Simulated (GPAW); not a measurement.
# Si in GPAW: further runs, part 2 of 2

GPAW 26.7.0. Earlier steps stand in the parts before.

### 4 Single point, RPBE (the (0 0 1) slab of Si, cut from the database cell, not relaxed)

run.py reads:

```python
import numpy as np
from ase.dft.bandgap import bandgap
from ase.io import read, write
from gpaw import GPAW, PW

atoms = read('POSCAR')
atoms.pbc = (True, True, False)

calc = GPAW(mode=PW(450),
            xc='RPBE',
            kpts={'size': (8, 8, 1), 'gamma': True},
            occupations={'name': 'fermi-dirac', 'width': 0.05},
            nbands=25,
            convergence={'density': 1e-05, 'energy': 1e-05},
            maxiter=150,
            poissonsolver={'dipolelayer': 'xy'},
            txt='gpaw.txt')
atoms.calc = calc
energy = atoms.get_potential_energy()
forces = atoms.get_forces()
calc.write('gs.gpw')
write('result.traj', atoms)
print(f'Energy: {energy:.6f} eV')
print('Forces (eV/A):')
print(forces.round(4))
print('Fermi level:', round(calc.get_fermi_level(), 4), 'eV')
print(f'Gap: {bandgap(calc)[0]:.4f} eV, direct: {bandgap(calc, direct=True)[0]:.4f} eV')

v = calc.get_electrostatic_potential().mean(axis=(0, 1))
z = np.arange(len(v)) * atoms.cell[2, 2] / len(v)
ef = calc.get_fermi_level()
np.savetxt('planar.dat', np.c_[z, v], fmt='%.4f')
below, above = np.interp([1.5, atoms.cell[2, 2] - 1.5], z, v) - ef
print(f'Work functions: bottom {below:.4f} eV, top {above:.4f} eV')
print('Dipole moment:', *calc.get_dipole_moment().round(5), 'e A')
```

POSCAR reads:

```
Si
1.0
    3.8313174605      0.0000000000      0.0000000000
   -1.9156587302      3.3180182508      0.0000000000
    0.0000000000      0.0000000000     22.1306530000
Si
6
Direct
    0.6666666700      0.3333333400      0.3388964618
    0.3333333300      0.6666666600      0.3749564322
    0.3333333300      0.6666666600      0.4819700078
    0.6666666700      0.3333333400      0.5180299782
    0.6666666700      0.3333333400      0.6250435539
    0.3333333300      0.6666666600      0.6611035242
```

Potentials or basis: the program's PAW data sets (release 1.2.1) made for this functional, pw.

Launch:

```console
$ OMP_NUM_THREADS=1 python run.py
```

gpaw.txt:

```text
__  _  _
 | _ |_)|_||  |
 |__||  | ||/\| - 26.7.0

Input parameters:
  mode=PW(ecut=450.00000000000006),
  convergence={'density': 1e-05, 'energy': 1e-05},
  kpts=MonkhorstPack(size=(8, 8, 1), gamma=True),
  maxiter=150,
  nbands=25,
  occupations=Occupations(name='fermi-dirac', width=0.05),
  poissonsolver=PoissonSolver(dipolelayer='xy'),
  xc=XC(name='RPBE')

Diagonalizing LCAO Hamiltonian
Converting LCAO to pw mode

        Si
            Si

            Si
        Si

        Si
            Si

Atoms  # Å, Bohr magnetons
|   | symbol |        x |        y |         z |    initial magnetic moments |
|---|--------|----------|----------|-----------|-----------------------------|
| 0 |     Si | 1.915659 | 1.106006 |  7.500000 | ( 0.0000,  0.0000,  0.0000) |
| 1 |     Si | 0.000000 | 2.212012 |  8.298031 | ( 0.0000,  0.0000,  0.0000) |
| 2 |     Si | 0.000000 | 2.212012 | 10.666311 | ( 0.0000,  0.0000,  0.0000) |
| 3 |     Si | 1.915659 | 1.106006 | 11.464342 | ( 0.0000,  0.0000,  0.0000) |
| 4 |     Si | 1.915659 | 1.106006 | 13.832622 | ( 0.0000,  0.0000,  0.0000) |
| 5 |     Si | 0.000000 | 2.212012 | 14.630653 | ( 0.0000,  0.0000,  0.0000) |

Unit cell  # Å
| periodic |         x |        y |         z |   lengths |     angles |
|----------|-----------|----------|-----------|-----------|------------|
|      yes |  3.831317 | 0.000000 |  0.000000 |  3.831317 |  90.000000 |
|      yes | -1.915659 | 3.318018 |  0.000000 |  3.831317 |  90.000000 |
|       no |  0.000000 | 0.000000 | 22.130653 | 22.130653 | 120.000000 |

Number of symmetries: 12
Symmetry operations  # r_c * U_cc + t_c -> r_c
|    | kind |            matrix            |
|----|------|------------------------------|
|  0 |  σ   |  1, 1, 0,  0,-1, 0,  0, 0, 1 |
|  1 |  S6  |  1, 1, 0, -1, 0, 0,  0, 0,-1 |
|  2 |  E   |  1, 0, 0,  0, 1, 0,  0, 0, 1 |
|  3 |  C2  |  1, 0, 0, -1,-1, 0,  0, 0,-1 |
|  4 |  C2  |  0, 1, 0,  1, 0, 0,  0, 0,-1 |
|  5 |  C3  |  0, 1, 0, -1,-1, 0,  0, 0, 1 |
|  6 |  S6  |  0,-1, 0,  1, 1, 0,  0, 0,-1 |
|  7 |  σ   |  0,-1, 0, -1, 0, 0,  0, 0, 1 |
|  8 |  σ   | -1, 0, 0,  1, 1, 0,  0, 0, 1 |
|  9 |  i   | -1, 0, 0,  0,-1, 0,  0, 0,-1 |
| 10 |  C3  | -1,-1, 0,  1, 0, 0,  0, 0, 1 |
| 11 |  C2  | -1,-1, 0,  0, 1, 0,  0, 0,-1 |

BZ-sampling:
  Number of BZ points: 64
  Number of IBZ points: 10

  Monkhorst-Pack size: [8, 8, 1]
  Monkhorst-Pack shift: [0.0625, 0.0625, 0.0]

K-points  # in reciprocal-cell coordinates
|   |                                coordinates |     weight |
|---|--------------------------------------------|------------|
| 0 | (  0.00000000,   0.00000000,   0.00000000) | 0.01562500 |
| 1 | (  0.12500000,   0.00000000,   0.00000000) | 0.09375000 |
| 2 | (  0.25000000,  -0.12500000,   0.00000000) | 0.09375000 |
| 3 | (  0.25000000,   0.00000000,   0.00000000) | 0.09375000 |
| 4 | (  0.37500000,  -0.12500000,   0.00000000) | 0.18750000 |
| 5 | (  0.37500000,   0.00000000,   0.00000000) | 0.09375000 |
| 6 | (  0.37500000,   0.37500000,   0.00000000) | 0.09375000 |
| 7 | (  0.50000000,   0.25000000,   0.00000000) | 0.09375000 |
| 8 | (  0.50000000,   0.37500000,   0.00000000) | 0.18750000 |
| 9 | (  0.50000000,   0.50000000,   0.00000000) | 0.04687500 |

Plane wave coefficients: 6151
Cutoff: 450.00000000000006 eV

Spin-components: 1 (collinear spins)
Bands:           25
Projectors:      30
Spin-degeneracy: 2
Datatype:        complex128

Parallelization:
  kpt:    1
  domain: 1
  band:   1

Density:
  Valence electrons: 24.0
  Components: 1
  Grid points: [ 20  20 112]
  Charge: 0.0  # |e|

Potential:
  Grid points: [ 20  20 112]

species:
  Si:
    name:    Silicon
    Z:       14.0
    valence: 4
    core:    10
    charge:  0.0  # [|e|]
    compensation charges:
      type: gauss
      rc: 0.33  # [Å]
      lmax: 2
    cutoffs:
      filter: 1.86  # [Å]
      core: 2.06  # [Å]
    projectors
    | kind |    occ | energy [eV] | rcut [Å] |
    |------|--------|-------------|----------|
    |   3s |  2.000 |     -10.793 |    1.058 |
    |   3p |  2.000 |      -4.075 |    1.058 |
    |    s |        |      16.418 |    1.058 |
    |    p |        |      23.136 |    1.058 |
    |    d |        |       0.000 |    1.058 |

    Using partial waves for Si as LCAO basis

Reference energy: -47338.436326  # eV

eigensolver:
  PPCG
  Converge bands: occupied
  niter=2

density mixing:
  MSR1-Mixer
  Pratt-step length: 0.05
  Maximum mixing coefficient: 0.75
  Old densities: 10
  SVD Regularization: 0.005
  Good broyden scale: 1.0
  Trust region scale: 1.0
  Backstep threshold: 4.0
  History deletion threshold: 6.0
  Fourier metric: weight=20.0, sigma=0.015

occupation numbers:
  Fermi-Dirac:
    width: 0.0500  # eV

<gpaw.new.pw.poisson.DipoleLayerPWPoissonSolver object>
xc functional:
  name: RPBE with 2 nearest neighbor stencil

convergence criteria:
- Maximum integral of absolute [dens]ity change: 1e-05 electrons / valence electron
- Maximum [total energy] change in last 3 cyles: 1e-05 eV / valence electron
- Maximum integral of absolute [eigenst]ate change: 4e-08 eV^2 / valence electron
maximum number of iterations: 150

SCF iterations
|iter     | |      energy | eigst |  dens |
|---------|-|-------------|-------|-------|
|iter:   1| |  -28.510092 | -0.02 |       |
|iter:   2| |  -28.481461 | -1.59 | -0.84 |
|iter:   3| |  -29.031050 | -1.78 | -0.87 |
|iter:   4| |  -29.336829 | -1.42 | -1.07 |
|iter:   5| |  -28.251780 | -1.91 | -0.99 |
|iter:   6| |  -28.233388 | -3.35 | -1.77 |
|iter:   7| |  -28.231392 | -3.93 | -2.09 |
|iter:   8| |  -28.231652 | -4.97 | -2.61 |
|iter:   9| |  -28.231659 | -5.80 | -3.22 |
|iter:  10| |  -28.231666c| -6.63 | -3.82 |
|iter:  11| |  -28.231665c| -7.30 | -4.60 |
|iter:  12| |  -28.231665c| -7.75c| -5.15c|

Converged in 12 steps
Energy contributions relative to reference atoms: (reference = -47338.436326)

Energy contributions:
  Kinetic:          39.994471
  Coulomb:         -35.562823
  Zero:             -0.074969
  External:          0.000000
  Xc:              -32.578594
  Entropy:          -0.019499
  Spinorbit:         0.000000
  ----------------------------
  Free energy:     -28.241415
  Extrapolated:    -28.231665

dipole moment: (-0.000008, -0.000013, -0.000093)  # |e|*Ang

Fermi level: -0.402
Eigenvalues  # (at kpt = [0.000, 0.000, 0.000])
| band index |      eig [eV] | occ [0-2] |
|------------|---------------|-----------|
|          0 |       -12.044 |     2.000 |
|        ... |               |           |
|          2 |       -10.347 |     2.000 |
|          3 |        -6.338 |     2.000 |
|          4 |        -4.086 |     2.000 |
|          5 |        -1.453 |     2.000 |
|          6 |        -1.453 |     2.000 |
|          7 |        -1.157 |     2.000 |
[... 8 lines left out ...]
|         16 |         2.332 |     0.000 |
|         17 |         2.959 |     0.000 |
|        ... |               |           |
|         24 |         5.103 |     0.000 |

No gap
No difference between direct/indirect transitions
vacuum-level: 4.288  # V
Workfunctions: 4.690, 4.690 eV (top, bottom)

Forces  # eV/Ang
|        x |        y |        z |
|----------|----------|----------|
|  0.00000 |  0.00000 |  0.32860 |  # Si   0
| -0.00000 | -0.00000 | -0.70634 |  # Si   1
| -0.00000 | -0.00000 |  0.31413 |  # Si   2
|  0.00000 |  0.00000 | -0.31413 |  # Si   3
|  0.00000 |  0.00000 |  0.70634 |  # Si   4
| -0.00000 | -0.00000 | -0.32860 |  # Si   5

# Writing to gs.gpw (mode='')
```

planar.dat:

```text
0.0000 4.2882
0.0988 4.2882
0.1976 4.2882
0.2964 4.2881
0.3952 4.2881
0.4940 4.2881
[... 216 lines left out ...]
21.9331 4.2882
22.0319 4.2882
```

Wall time 31 s (1 thread of Arm Neoverse V1, shared host); peak memory 0.22 GiB.

What came out:

```
Free energy                     : -28.2414 eV
Largest force                   : 0.706 eV/Å
Band gap on the k mesh          : none (metal or under the smearing width)
Dipole across the slab          : 0.00 e·Å
Work function of the upper face : 4.69 eV
Work function of the lower face : 4.69 eV
```

Forces in eV/Å, atoms in the order of the input:
```
Si   0.000  0.000  0.329
Si   0.000  0.000 -0.706
Si   0.000  0.000  0.314
Si   0.000  0.000 -0.314
Si   0.000  0.000  0.706
Si   0.000  0.000 -0.329
```

### 5 Single point, RPBE (the (0 0 1) slab of Si, cut from the database cell, not relaxed)

run.py: that of step 4 with these lines changed.

```diff
@@ -12,3 +12,3 @@
             occupations={'name': 'fermi-dirac', 'width': 0.05},
-            nbands=25,
+            nbands=32,
             convergence={'density': 1e-05, 'energy': 1e-05},
```

POSCAR reads:

```
Si
1.0
    3.8313174605      0.0000000000      0.0000000000
   -1.9156587302      3.3180182508      0.0000000000
    0.0000000000      0.0000000000     25.2969640000
Si
8
Direct
    0.6666666700      0.3333333400      0.2964782651
    0.3333333300      0.6666666600      0.3280247658
    0.3333333300      0.6666666600      0.4216439174
    0.6666666700      0.3333333400      0.4531904181
    0.6666666700      0.3333333400      0.5468095697
    0.3333333300      0.6666666600      0.5783560704
    0.3333333300      0.6666666600      0.6719752220
    0.6666666700      0.3333333400      0.7035217227
```

Launch:

```console
$ OMP_NUM_THREADS=1 python run.py
```

It took 56 s on 1 thread of Arm Neoverse V1, shared host; peak memory 0.25 GiB.

The run converged. Its results:

| Quantity | Value |
| --- | --- |
| Free energy | -38.2029 eV |
| Largest force | 0.767 eV/Å |
| Band gap on the k mesh | none (metal or under the smearing width) |
| Dipole across the slab | 0.00 e·Å |
| Work function of the upper face | 4.77 eV |
| Work function of the lower face | 4.77 eV |

Forces on the atoms (eV/Å):
```
Si   0.000  0.000  0.348
Si   0.000  0.000 -0.767
Si   0.000  0.000  0.220
Si   0.000  0.000 -0.016
Si   0.000  0.000  0.016
Si   0.000  0.000 -0.220
Si   0.000  0.000  0.767
Si   0.000  0.000 -0.348
```

Levels at points of the mesh, in eV from the Fermi level:
```tsv
k point	band 12	band 13	band 14	band 15	band 16	band 17	band 18	band 19	band 20	band 21
(0.00, 0.00, 0.00)	-0.26	-0.14	-0.14	0.18	0.18	0.69	1.54	2.10	2.52	2.52
(0.50, 0.50, 0.00)	-2.29	-2.19	-1.61	-1.28	-0.24	-0.22	0.91	1.41	1.92	2.31
```
